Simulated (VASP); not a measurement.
Here is a VASP 6.6.1 calculation.

File INCAR:

```
PREC = Accurate ; ENCUT = 520
EDIFF = 1E-6 ; ISMEAR = 0
SIGMA = 0.05 ; LREAL = False
LASPH = True ; NELM = 150
ALGO = Fast ; ISIF = 2
LWAVE = False ; LCHARG = True
ISPIN = 2 ; MAGMOM = 3.5 0
LORBIT = 11 ; LMAXMIX = 4
GGA = PE ; LELF = True
LVHAR = True ; NBANDS = 22
```

The input KPOINTS:

```
Automatic mesh
0
Gamma
  12 12 10
```

The input POSCAR:

```
MnPt
1.0
    2.8300008367      0.0000000000      0.0000000000
    0.0000000000      2.8300008367      0.0000000000
    0.0000000000      0.0000000000      3.6600010822
Mn Pt
1 1
Direct
    0.0000000000      0.0000000000      0.0000000000
    0.5000000000      0.5000000000      0.5000000000
```

Potentials or basis: VASP PAW PBE potentials, release 64 (Mn_pv, Pt).

The run is started by

```console
$ cat potpaw_PBE.64/Mn_pv/POTCAR potpaw_PBE.64/Pt/POTCAR > POTCAR
$ mpirun -np 1 vasp_std > vasp.out
```

Problem. What does it give for the band gap on the k mesh?

Solution. None (metal or under the smearing width).

Problem. Estimate the net moment.

Solution. 4.24 μB per cell.

Problem. Predict the pressure.

Solution. 4.6 GPa.

Problem. Estimate the site moments.

Solution. Mn +3.76; Pt +0.34 μB.

Stress tensor (GPa, compression positive):
```
6.50 0.00 0.00
0.00 6.50 0.00
0.00 0.00 0.82
```

Spin-orbit coupling is left out, which matters for the levels of Pt.

The PBE single point behind this (2 atoms in its input) took 2 min of wall time on one MPI rank of Intel Xeon Platinum 8488C (Sapphire Rapids). The host was shared, so the time is rough.
